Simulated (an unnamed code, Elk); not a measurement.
Band structure of EuP

```
Eu P
1.0
     0.00000    2.95807    2.95807
     2.95807    0.00000    2.95807
     2.95807    2.95807    0.00000
Eu P
1 1
Direct
  0.00000 0.00000 0.00000
  0.50000 0.50000 0.50000
```

Atom numbers follow the list: Eu1, P2.

The cell is the one relaxed in the Materials Project (mp-20300), not relaxed further here; entries there can be hypothetical.

Where the f shell is localised, expect the real compound to differ from this run without U.

Runs of this kind can end on a higher state of the open shell or of the magnetic order, so this needn't be the ground state of the method.

No spin–orbit coupling, which matters for the heavy atoms here.

Computed with DFT, PBE, all-electron APW+lo, Dirac cores, scalar-relativistic bands (Elk 11.2.3 with local patches).

Numerical set-up: a Γ-centred 10×10×10 k mesh, Fermi–Dirac smearing of 0.0544 eV, R·Kmax = 8 on the mean sphere radius, lmax = 10, spin-polarised from start moments Eu1 up, ending with a cell moment of 6.28 μB; Elk's stock basis has no local orbital for empty d or f shells, so empty levels can lie too high; the unnamed code's LAPW agrees with Elk's plain run of this crystal in finding no gap and within 0.2 μB a magnetic atom in the moment (where the two part, Elk's levels and gaps are left out).

Points in fractions of the reciprocal vectors of this cell: Γ (0, 0, 0), X (0.5, 0, 0.5), U (0.625, 0.25, 0.625), K (0.375, 0.375, 0.75), L (0.5, 0.5, 0.5), W (0.5, 0.25, 0.75). The path joins them by straight lines in the order Γ–X–U–K–Γ–L–W–X; legs that retrace an earlier one aren't tabulated. Energies are in eV from the Fermi level.

(1) List the spin-up levels at X between -14 and 8 eV.

(2) List the spin-up levels at U between -14 and 8 eV.

(3) List the spin-up levels at L between -14 and 8 eV.

(4) What is the band gap?

Results:

(1) -8.42, -1.30, -0.74 (×2), -0.37, -0.34, -0.33 (×2), -0.29, 0.66, 0.74 (×2), 4.51, 5.31, 6.16 (×2), 6.80.

(2) -8.18, -1.58, -1.23, -0.84, -0.37, -0.34, -0.33, -0.32, -0.31, -0.29, 0.08, 2.50, 5.54, 5.70, 5.86, 6.31, 7.66.

(3) -7.81, -3.02, -1.06 (×2), -0.39 (×2), -0.38, -0.32 (×2), -0.28, -0.28, 5.01, 5.25 (×2), 5.38.

(4) none: bands cross the Fermi level, a metal.

Wall times with 2 atoms in the input: unnamed code, 66 s on one thread (processor not recorded). Time covers all that its run computed. Some hosts were shared, and the unnamed code was a development build.
